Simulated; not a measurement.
Crystal: NiI2.

```
I Ni
1.0
     1.94600    1.12352    6.54467
    -1.94600    1.12352    6.54467
     0.00000   -2.24705    6.54467
I Ni
2 1
Direct
  0.75000 0.75000 0.75000
  0.25000 0.25000 0.25000
  0.00000 0.00000 0.00000
```

Base run:

| Item | Value |
| --- | --- |
| Program | unnamed code |
| Functional | PBEsol |
| Potentials or basis | all-electron LAPW, scalar-relativistic |
| Cutoff | 243 eV (chosen from the basis error) |
| Basis error allowed | 0.001 eV/atom |
| k mesh | 8 × 8 × 8 |
| Occupations | fermi-dirac, width 0.05 eV |
| Spin | collinear spin, ferromagnetic start |
| Starting moments | [0.0, 0.0, 1.0] μB |

Its results: pressure -3.4 GPa; net moment 1.92 μB per cell; site moments I +0.26; Ni +1.24 μB; largest force 1.023 eV/Å.

Task: The run is repeated on the same cell with these changes: functional from PBEsol to LDA; basis error allowed from 0.001 eV/atom to 0.002 eV/atom. What comes out?

Result: Pressure -5.6 GPa; net moment 1.75 μB per cell; site moments I +0.24; Ni +1.13 μB; largest force 1.176 eV/Å.

Caveats: forces of over 1 eV/Å show positions far from the minimum, so gaps and moduli don't describe the material at rest.

Wall-clock times with 3 atoms in the input: LDA band structure, 33 s; PBEsol single point, 38 s. They ran on 4 threads of Arm Neoverse V1. Each time covers all that its run computed. The hosts were shared with other jobs. The program was a development build.
